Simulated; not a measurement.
# TePtSe at several levels of theory

One geometry, relaxed with PBE+D3(BJ), and single points on it; plane waves with PAW potentials, scalar-relativistic unless the row names spin-orbit coupling. No spin polarisation. Meshes are on the primitive cell of 3 atoms. Gaps are the least over mesh and band path; pressure is positive in compression. Smearing is Gaussian, 0.10 eV. Rows that don't name D3 lack it, which shows in their pressure.

```cif
data_structure
_symmetry_space_group_name_H-M 'P3m1'
_symmetry_Int_Tables_number 156
_cell_length_a 3.9228
_cell_length_b 3.9228
_cell_length_c 4.9111
_cell_angle_alpha 90.000
_cell_angle_beta 90.000
_cell_angle_gamma 120.000
_cell_volume 65.45
loop_
_atom_site_label
_atom_site_type_symbol
_atom_site_symmetry_multiplicity
_atom_site_Wyckoff_symbol
_atom_site_fract_x
_atom_site_fract_y
_atom_site_fract_z
_atom_site_occupancy
Te1 Te 1 a 0.00000 0.00000 0.27352 1
Pt1 Pt 1 b 0.33333 0.66667 0.99069 1
Se1 Se 1 c 0.66667 0.33333 0.73579 1
```

```csv
level,cutoff (eV),k mesh,gap (eV),pressure (GPa),rough cost with bands (core-min)
PBE+D3(BJ),420,12×12×8,0,0.0,1.6
r2SCAN,500,12×12×8,0,2.0,2.7
PBE+D3(BJ) with spin-orbit coupling,420,12×12×8,0,0.1,3
PBEsol,420,12×12×8,0,-1.0,1.6
```

Spin-orbit coupling is left out except in a row that names it, which matters for the bands of heavy elements.